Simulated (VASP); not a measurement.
# H4CN2O (P-42_1m) in VASP: single point with PBE

Aim: the single point of H4CN2O with PBE.

Program: VASP 6.6.1. These are calculated values, not measurements. Logs are shortened: lines on timing, memory, paths and dates and some standing lists are left out, and cuts for length are marked.

### Step 1. The undisturbed crystal

It takes space group P-42_1m (No. 113, tetragonal). The conventional cell has a = 5.578 Å, b = 5.578 Å, c = 4.686 Å, α = 90.00°, β = 90.00°, γ = 90.00°. Around H (site symmetry m) lie 1 N at 1.01 Å. H (site symmetry m) has 1 N at 1.00 Å as nearest neighbours. C (site symmetry 2mm) is surrounded by 1 O at 1.26 Å and 2 N at 1.34 Å. N (site symmetry m) is surrounded by 2 H at 1.00 to 1.01 Å. Around O (site symmetry 2mm) lie 1 C at 1.26 Å.

### Step 2. Single point, PBE (ions relaxed at fixed cell)

Contents of INCAR:

```
SYSTEM = H4CN2O
PREC = Accurate ; ENCUT = 520
EDIFF = 1E-7 ; ISMEAR = -1
SIGMA = 0.02 ; LREAL = Auto
LASPH = .TRUE. ; NELM = 80
ALGO = Fast ; ISIF = 2
LWAVE = .FALSE. ; LCHARG = .TRUE.
GGA = PE ; LELF = .TRUE.
LVHAR = .TRUE. ; NBANDS = 38
```

Contents of KPOINTS:

```
regular mesh
0
G
  5 5 5
  0 0 0
```

Contents of POSCAR:

```
H4CN2O
1.0
    5.5780000000      0.0000000000      0.0000000000
    0.0000000000      5.5780000000      0.0000000000
    0.0000000000      0.0000000000      4.6860000000
H C N O
8 2 4 2
Direct
    0.2596870075      0.7596870075      0.2847369713
    0.7596870075      0.7403129925      0.7152630287
    0.7403129925      0.2403129925      0.2847369713
    0.2403129925      0.2596870075      0.7152630287
    0.1438027105      0.6438027105      0.9630746649
    0.6438027105      0.8561972895      0.0369253351
    0.8561972895      0.3561972895      0.9630746649
    0.3561972895      0.1438027105      0.0369253351
    0.0000000000      0.5000000000      0.3303484201
    0.5000000000      0.0000000000      0.6696515799
    0.1460295915      0.6460295915      0.1806107518
    0.6460295915      0.8539704085      0.8193892482
    0.8539704085      0.3539704085      0.1806107518
    0.3539704085      0.1460295915      0.8193892482
    0.0000000000      0.5000000000      0.6019795394
    0.5000000000      0.0000000000      0.3980204606
```

Potentials or basis: VASP PAW PBE potentials, release 64 (H, C, N, O).

On the command line:

```bash
cat potpaw_PBE.64/H/POTCAR potpaw_PBE.64/C/POTCAR potpaw_PBE.64/N/POTCAR potpaw_PBE.64/O/POTCAR > POTCAR
mpirun -np 1 vasp_std > vasp.out
```

OUTCAR:

```text
SYSTEM = H4CN2O
   PREC = Accurate
   ENCUT = 520
   EDIFF = 1E-7
   ISMEAR = -1
   LREAL = Auto
   LASPH = .TRUE.
   NELM = 80
   ISIF = 2
   GGA = PE

 ion  position               nearest neighbor table
   1  0.260  0.760  0.285-  11 1.02
   2  0.760  0.740  0.715-  12 1.02
   3  0.740  0.240  0.285-  13 1.02
   4  0.240  0.260  0.715-  14 1.02
   5  0.144  0.644  0.963-  11 1.02
   6  0.644  0.856  0.037-  12 1.02
   7  0.856  0.356  0.963-  13 1.02
   8  0.356  0.144  0.037-  14 1.02
   9  0.000  0.500  0.330-  15 1.27  13 1.35  11 1.35
  10  0.500  0.000  0.670-  16 1.27  14 1.35  12 1.35
  11  0.146  0.646  0.181-   5 1.02   1 1.02   9 1.35
  12  0.646  0.854  0.819-   6 1.02   2 1.02  10 1.35
  13  0.854  0.354  0.181-   7 1.02   3 1.02   9 1.35
  14  0.354  0.146  0.819-   8 1.02   4 1.02  10 1.35
  15  0.000  0.500  0.602-   9 1.27
  16  0.500  0.000  0.398-  10 1.27

  LATTYP: Found a simple tetragonal cell.
 ALAT       =     5.5780000000
 C/A-ratio  =     0.8400860523

  Lattice vectors:

 A1 = (   5.5780000000,   0.0000000000,   0.0000000000)
 A2 = (   0.0000000000,   5.5780000000,   0.0000000000)
 A3 = (   0.0000000000,   0.0000000000,   4.6860000000)

Analysis of symmetry for initial positions (statically):
=====================================================================
 Subroutine PRICEL returns:
 Original cell was already a primitive cell.

 Routine SETGRP: Setting up the symmetry group for a
 simple tetragonal supercell.

 Subroutine GETGRP returns: Found  8 space group operations
 (whereof  4 operations were pure point group operations)
 out of a pool of 16 trial point group operations.

The static configuration has the point symmetry S_4 .
 The point group associated with its full space group is D_2d.

Analysis of symmetry for dynamics (positions and initial velocities):
=====================================================================
 Subroutine PRICEL returns:
 Original cell was already a primitive cell.

 Routine SETGRP: Setting up the symmetry group for a
 simple tetragonal supercell.

 Subroutine GETGRP returns: Found  8 space group operations
 (whereof  4 operations were pure point group operations)
 out of a pool of 16 trial point group operations.

The dynamic configuration has the point symmetry S_4 .
 The point group associated with its full space group is D_2d.

 Subroutine INISYM returns: Found  8 space group operations
 (whereof  4 operations are pure point group operations),
 and found     1 'primitive' translations

----------------------------------------------------------------------------------------

                                     Primitive cell

  volume of cell :     145.8006

  direct lattice vectors                    reciprocal lattice vectors
     5.578000000  0.000000000  0.000000000     0.179275726  0.000000000  0.000000000
     0.000000000  5.578000000  0.000000000     0.000000000  0.179275726  0.000000000
     0.000000000  0.000000000  4.686000000     0.000000000  0.000000000  0.213401622

  length of vectors
     5.578000000  5.578000000  4.686000000     0.179275726  0.179275726  0.213401622

  position of ions in fractional coordinates (direct lattice)
     0.259687007  0.759687007  0.284736971
     0.759687007  0.740312993  0.715263029
     0.740312993  0.240312993  0.284736971
     0.240312993  0.259687007  0.715263029
     0.143802710  0.643802710  0.963074665
     0.643802710  0.856197290  0.036925335
[... 8 lines left out ...]
     0.000000000  0.500000000  0.601979539
     0.500000000  0.000000000  0.398020461

  ion indices of the primitive-cell ions
   primitive index   ion index
                 1           1
                 2           2
                 3           3
                 4           4
                 5           5
                 6           6
[... 8 lines left out ...]
                15          15
                16          16

----------------------------------------------------------------------------------------

 KPOINTS: regular mesh

Automatic generation of k-mesh.
 Grid dimensions read from file:
 generate k-points for:    5    5    5

 Generating k-lattice:

  Cartesian coordinates                     Fractional coordinates (reciprocal lattice)
     0.035855145  0.000000000  0.000000000     0.200000000  0.000000000  0.000000000
     0.000000000  0.035855145  0.000000000     0.000000000  0.200000000  0.000000000
     0.000000000  0.000000000  0.042680324     0.000000000  0.000000000  0.200000000

  Length of vectors
     0.035855145  0.035855145  0.042680324

  Shift w.r.t. Gamma in fractional coordinates (k-lattice)
     0.000000000  0.000000000  0.000000000

 Subroutine IBZKPT returns following result:
 ===========================================

 Found     18 irreducible k-points:

 Following reciprocal coordinates:
            Coordinates               Weight
  0.000000  0.000000  0.000000      1.000000
  0.200000  0.000000  0.000000      4.000000
  0.400000  0.000000  0.000000      4.000000
  0.200000  0.200000  0.000000      4.000000
  0.400000  0.200000  0.000000      8.000000
  0.400000  0.400000  0.000000      4.000000
[... 10 lines left out ...]
  0.400000  0.200000  0.400000     16.000000
  0.400000  0.400000  0.400000      8.000000
   k-points           NKPTS =     18   k-points in BZ     NKDIM =     18   number of bands    NBANDS=     38
   number of dos      NEDOS =    301   number of ions     NIONS =     16
   total plane-waves  NPLWV =  63504
   dimension x,y,z NGX =    42 NGY =   42 NGZ =   36
   dimension x,y,z NGXF=    84 NGYF=   84 NGZF=   72
   ions per type =               8   2   4   2
   NGX,Y,Z   is equivalent  to a cutoff of  12.52, 12.52, 12.77 a.u.
   NGXF,Y,Z  is equivalent  to a cutoff of  25.04, 25.04, 25.54 a.u.
 SYSTEM =  H4CN2O
   PREC   = accura    normal or accurate (medium, high low for compatibility)
   ISTART =      0    job   : 0-new  1-cont  2-samecut
   ICHARG =      2    charge: 1-file 2-atom 10-const
   ISPIN  =      1    spin polarized calculation?
   LNONCOLLINEAR =      F non collinear calculations
   LSORBIT =      F    spin-orbit coupling
   LASPH  =      T    aspherical Exc in radial PAW
   ENCUT  =  520.0 eV  38.22 Ry    6.18 a.u.  10.37 10.37  8.71*2*pi/ulx,y,z
   NELM   =     80;   NELMIN=  2; NELMDL= -5     # of ELM steps
   EDIFF  = 0.1E-06   stopping-criterion for ELM
   LREAL  =      T    real-space projection
   EDIFFG = 0.1E-05   stopping-criterion for IOM
   NSW    =      0    number of steps for IOM
   IBRION =     -1    ionic relax: 0-MD 1-quasi-New 2-CG
   NFREE  =      0    steps in history (QN), initial steepest desc. (CG)
   ISIF   =      2    stress and relaxation
   ISYM   =      2    0-nonsym 1-usesym 2-fastsym
   POTIM  = 0.5000    time-step for ionic-motion
   TEBEG  =    0.0;   TEEND  =   0.0 temperature during run
   PSTRESS=    0.0 pullay stress
   NELECT =      48.0000    total number of electrons
   NUPDOWN=      -1.0000    fix difference up-down
   EMIN   =  10.00;   EMAX   =-10.00  energy-range for DOS
   EFERMI =   0.00;   METHOD = LEGACY
   ISMEAR =    -1;   SIGMA  =   0.02  broadening in eV -4-tet -1-fermi 0-gaus
   EFERMI_NEDOS =   21; number of points for ismear=-14 and -15
   IALGO  =     68    algorithm
   IMIX   =      4    mixing-type and parameters
     AMIX     =   0.40;   BMIX     =  1.00
     AMIX_MAG =   1.60;   BMIX_MAG =  1.00
  volume/ion in A,a.u.               =       9.11        61.49
  Fermi-wavevector in a.u.,A,eV,Ry     =   1.130409  2.136163 17.385847  1.277824
  Thomas-Fermi vector in A             =   2.267105
   LORBIT       =      0    0 simple, 1 ext, 2 COOP (PROOUT), +10 PAW based schemes
   GGA     = PE    functional components
   LHFCALC =     F    Hartree Fock is set to
   AEXX    =    0.0000 exact exchange contribution
   IVDW    =     0    specifies the selected vdW correction
   LEPSILON=     F    determine dielectric tensor
   LRPA    =     F    only Hartree local field effects (RPA)
 non-spin polarized calculation
 RMM-DIIS sequential band-by-band and
  energy-cutoff  :      520.00
  volume of cell :      145.80
 maximum number of plane-waves:      3957
 NGX is ok and might be reduce to    42
   NGX = 21   NGY = 21   NGZ = 17

 number of electron      47.9999982 magnetization

 Free energy of the ion-electron system (eV)
  ---------------------------------------------------
  ext. energy  EPLUGINS =         0.00000000
  ---------------------------------------------------
  free energy    TOTEN  =       -97.36780564 eV

  energy without entropy =      -97.36780564  energy(sigma->0) =      -97.36780564

 E-fermi :  -0.6966     XC(G=0):  -7.9388

 val. band max:       -1.1441203672   @ k =   0.0000   0.0000   0.0000
 cond. band min:       3.9811033159   @ k =   0.0000   0.0000   0.0000
 fundamental gap:      5.1252236831
 Fermi energy:        -0.6965589235

 k-point     1 :       0.0000    0.0000    0.0000
  band No.  band energies     occupation
      1     -21.5840      2.00000
      2     -21.3870      2.00000
      3     -18.0703      2.00000
      4     -18.0177      2.00000
      5     -16.9807      2.00000
      6     -16.9807      2.00000
[... 28 lines left out ...]
     35      10.1793      0.00000
     36      10.2374      0.00000

 k-point     2 :       0.2000    0.0000    0.0000
  band No.  band energies     occupation
      1     -21.5655      2.00000
      2     -21.4062      2.00000
      3     -18.0651      2.00000
      4     -18.0226      2.00000
      5     -16.9801      2.00000
      6     -16.9801      2.00000
[... 28 lines left out ...]
     35       9.8129      0.00000
     36      10.1873      0.00000
[... 583 lines left out ...]
     35       9.4934      0.00000
     36       9.9441      0.00000

 k-point    18 :       0.4000    0.4000    0.4000
  band No.  band energies     occupation
      1     -21.3995      2.00000
      2     -21.3851      2.00000
      3     -18.3168      2.00000
      4     -18.2797      2.00000
      5     -16.9693      2.00000
      6     -16.9607      2.00000
[... 28 lines left out ...]
     35       9.9423      0.00000
     36      10.4012      0.00000
 [bands above 36 left out]

------------------------ aborting loop because EDIFF is reached ----------------------------------------

  FORCE on cell =-STRESS in cart. coord.  units (eV):
  Direction    XX          YY          ZZ          XY          YZ          ZX
  --------------------------------------------------------------------------------------
  -------------------------------------------------------------------------------------
  Total        0.7124701      0.7124701      1.2990316      0.0000000      0.0000000      0.0000000
  in kB        7.8292096      7.8292096     14.2748316      0.0000000      0.0000000      0.0000000
  external PRESSURE =       9.9777503 kB  Pullay stress =       0.0000000 kB

 VOLUME and BASIS-vectors are now :
 -----------------------------------------------------------------------------
  energy-cutoff  :      520.00
  volume of cell :      145.80
      direct lattice vectors                 reciprocal lattice vectors
     5.578000000  0.000000000  0.000000000     0.179275726  0.000000000  0.000000000
     0.000000000  5.578000000  0.000000000     0.000000000  0.179275726  0.000000000
     0.000000000  0.000000000  4.686000000     0.000000000  0.000000000  0.213401622

 POSITION                                       TOTAL-FORCE (eV/Angst)
 -----------------------------------------------------------------------------------
      1.44853      4.23753      1.33428        -0.013851     -0.013851     -0.020268
      4.23753      4.12947      3.35172        -0.013851      0.013851      0.020268
      4.12947      1.34047      1.33428         0.013851      0.013851     -0.020268
      1.34047      1.44853      3.35172         0.013851     -0.013851      0.020268
      0.80213      3.59113      4.51297         0.000001      0.000001      0.024352
      3.59113      4.77587      0.17303         0.000001     -0.000001     -0.024352
[... 8 lines left out ...]
      0.00000      2.78900      2.82088        -0.000000     -0.000000      0.303513
      2.78900      0.00000      1.86512        -0.000000     -0.000000     -0.303513
 -----------------------------------------------------------------------------------
    total drift:                                0.000000      0.000000     -0.000000

  FREE ENERGIE OF THE ION-ELECTRON SYSTEM (eV)
  ---------------------------------------------------
  free  energy   TOTEN  =       -97.3678056396 eV

  energy  without entropy=      -97.3678056395  energy(sigma->0) =      -97.36780564
```

Wall time 82 s (1 thread of AMD EPYC 9R45 (Zen 5), shared host); peak memory 0.23 GiB.

What came out:

| Item | Value |
| --- | --- |
| Free energy | -97.3678 eV |
| Pressure | 1.0 GPa |
| Largest force | 0.304 eV/Å |
| Band gap on the k mesh | 5.13 eV, direct |

Forces on the atoms (eV/Å):
```
H   -0.014 -0.014 -0.020
H   -0.014  0.014  0.020
H    0.014  0.014 -0.020
H    0.014 -0.014  0.020
H    0.000  0.000  0.024
H    0.000  0.000 -0.024
H    0.000  0.000  0.024
H    0.000  0.000 -0.024
C    0.000  0.000 -0.245
C    0.000  0.000  0.245
N    0.035  0.035 -0.031
N    0.035 -0.035  0.031
N   -0.035 -0.035 -0.031
N   -0.035  0.035  0.031
O    0.000  0.000  0.304
O    0.000  0.000 -0.304
```

Levels at points of the mesh, in eV from the valence-band top:
```tsv
k point	band 20	band 21	band 22	band 23	band 24	band 25	band 26	band 27	band 28	band 29
(0.00, 0.00, 0.00)	-1.12	-1.06	-0.63	-0.63	0.00	5.13	5.84	5.84	7.87	9.13
```

Caveat: an odd mesh through Γ misses points on the zone boundary, where band edges often lie.
